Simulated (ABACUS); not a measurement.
Wanted: an ASE script for an ABACUS 3.10.1 run.

- Task: single point
- Functional: LDA
- Potentials or basis: GBRV ultrasoft 1.5 LDA
- Cutoff: 544 eV
- Density cutoff: 4354 eV
- Basis: plane waves
- k mesh: 6 × 6 × 6
- Occupations: fermi-dirac, width 0.05 eV
- Spin: no spin polarisation
- Radial cutoff of the potentials (pseudo_rcut): 10 bohr
- SCF threshold on the density: 1e-08
- Max SCF steps: 100
- Eigensolver: dav
- Mixing: broyden
- Mixing share: 0.7
- Symmetry key: 1
- Bands: 19

The structure of HgS lies in POSCAR:

```
HgS
1.0
    0.0000000000      2.7907650000      2.7907650000
    2.7907650000      0.0000000000      2.7907650000
    2.7907650000      2.7907650000      0.0000000000
Hg S
1 1
Direct
    0.0000000000      0.0000000000      0.0000000000
    0.5000000000      0.5000000000      0.5000000000
```

Measurements of this composition are mostly on another form, of space group No. 152.

These files were run (other wordings do the same):

run_abacus.py

```python
"""ABACUS run from a structure file: ASE reads it, the script writes STRU, KPT and INPUT."""
import re
import subprocess
from ase.io import read
from ase.units import Bohr

atoms = read("POSCAR")
atoms = atoms[(-atoms.numbers).argsort(kind="stable")]  # ABACUS lists atoms element by element
pseudo = {'Hg': 'hg_lda_v1.uspp.F.UPF', 'S': 's_lda_v1.4.uspp.F.UPF'}
orbital = {}
magmoms = None
kmesh = [6, 6, 6]
params = {
    'suffix': 'HgS',
    'calculation': 'scf',
    'basis_type': 'pw',
    'pseudo_dir': './',
    'symmetry': 1,
    'dft_functional': 'pz',
    'ecutwfc': 40,
    'pseudo_rcut': 10,
    'nspin': 1,
    'nbands': 19,
    'ks_solver': 'dav',
    'smearing_method': 'fd',
    'smearing_sigma': 0.00367493,
    'scf_thr': 1e-08,
    'scf_nmax': 100,
    'mixing_type': 'broyden',
    'mixing_beta': 0.7,
    'cal_force': 1,
    'cal_stress': 1,
    'ecutrho': 320,
    'out_chg': 1,
    'kpar': 4,
}

symbols = atoms.get_chemical_symbols()
elements = list(dict.fromkeys(symbols))
lines = ["ATOMIC_SPECIES"] + [f"{e} {atoms.get_masses()[symbols.index(e)]:.4f} {pseudo[e]}" for e in elements]
if orbital:
    lines += ["", "NUMERICAL_ORBITAL"] + [orbital[e] for e in elements]
lines += ["", "LATTICE_CONSTANT", f"{1 / Bohr:.10f}", "", "LATTICE_VECTORS"]
lines += [" ".join(f"{x:.10f}" for x in v) for v in atoms.cell]
lines += ["", "ATOMIC_POSITIONS", "Direct"]
for e in elements:
    lines += ["", e, "0.0", str(symbols.count(e))]
    for i, p in enumerate(atoms.get_scaled_positions(wrap=False)):
        if symbols[i] == e:
            mag = "" if magmoms is None else " mag " + " ".join(str(x) for x in (magmoms[i] if isinstance(magmoms[i], list) else [magmoms[i]]))
            lines.append(" ".join(f"{x:.10f}" for x in p) + " 1 1 1" + mag)
open("STRU", "w").write("\n".join(lines) + "\n")
open("KPT", "w").write("K_POINTS\n0\nGamma\n%d %d %d 0 0 0\n" % tuple(kmesh))
open("INPUT", "w").write("INPUT_PARAMETERS\n" + "".join(f"{k:<20s}{v}\n" for k, v in params.items()))

done = subprocess.run(['mpirun', '-np', '4', 'abacus'])
if done.returncode:
    raise SystemExit(done.returncode)
log = open("OUT.HgS/running_scf.log").read()
print("final energy (eV):", re.findall(r"FINAL_ETOT_IS (\S+)", log))
```

Potentials or basis: GBRV ultrasoft 1.5 LDA, plane waves.

Command:

```console
$ OMP_NUM_THREADS=1 python run_abacus.py > log
```

Results of the run:

The pressure is -6.9 GPa. The band gap on the k mesh is none (metal or under the smearing width).

Wall time 27 s on 4 MPI ranks on Intel(R) Xeon(R) Platinum 8259CL CPU @ 2.50GHz (Skylake/Cascade Lake), on a shared host, peak memory 0.64 GiB a rank.
